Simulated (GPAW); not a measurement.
Runs of GPAW 26.7.0 on HfTe2. Symmetry: P-3m1, No. 164, trigonal system. The conventional cell has a = 3.992 Å, b = 3.992 Å, c = 7.032 Å, α = 90.00°, β = 90.00°, γ = 120.00°. Hf (site symmetry -3m) has 6 Te at 2.89 Å as nearest neighbours. Te (site symmetry 3m) has 3 Hf at 2.89 Å as nearest neighbours. The cell is a database's computed one.

```csv
task,level,potentials or basis,cell,k mesh,optimizer,fmax,max steps,target pressure,band path,gap on the mesh (eV),pressure (GPa),relaxed volume (Å³/atom),largest force (eV/Å)
relaxation of cell and atoms,RPBE,"the program's PAW data sets (release 1.2.1) made for this functional, pw",relaxed,8 × 8 × 4,FIRE,0.02 eV/Å,100,-,-,none,0.0,(b),0.01
relaxation of cell and atoms,revPBE+D3,"the program's PAW data sets (release 1.2.1) made for this functional, pw",relaxed to 2 GPa,6 × 6 × 3,BFGS,0.05 eV/Å,100,2 GPa,-,none,2.0,-,0.03
relaxation of cell and atoms,LDA,"the program's PAW data sets (release 1.2.1) made for this functional, pw",relaxed,6 × 6 × 3,BFGS,0.01 eV/Å,40,-,-,none,0.0,27.56,0.01
band structure,revPBE,"the program's PAW data sets (release 1.2.1) made for this functional, pw",as given,8 × 8 × 4,-,-,-,-,"GMKGALHA,LM,KH",-,1.8,-,(a)
relaxation of cell and atoms,PBEsol+D3(BJ),"PAW data sets generated in the run's folder for this functional, pw",relaxed,8 × 8 × 4,FIRE,0.02 eV/Å,40,-,-,none,-0.1,26.32,-
```

Alike in all rows: no spin polarisation; cutoff (eV) 600; smearing fermi-dirac 0.05 eV.

Fill in the values left out.

(a) 0.28; (b) 40.67.

Caveats: the real-space grid changes only in steps as the cell moves (some runs); the volume moved by over 15 % at a fixed basis, so the end points are rough (some runs); this functional lacks dispersion, which binds the layers, so the pressure and a relaxed spacing across them are unreliable, and here the layers came unbound (some runs); spin-orbit coupling is left out, which moves the levels of the heavy elements (some runs); this functional lacks dispersion, which binds the layers, so the pressure and a relaxed spacing across them are unreliable (some runs).

A k mesh can miss the band edges, and the runs leave out spin-orbit coupling on Hf, Te.

A gap of «none» marks a metal or a gap under the smearing width.

Runs at the PBE level aren't shown here.

Wall-clock times with 3 atoms in the input: revPBE band structure, 2.4 min; revPBE+D3 cell relaxation, 3.8 min; LDA cell relaxation, 4.4 min; PBEsol+D3(BJ) cell relaxation, 21 min; RPBE cell relaxation, 31 min. They ran on one thread of Arm Neoverse V1. The times give a sense of scale, and aren't a controlled comparison. The hosts were shared with other jobs.
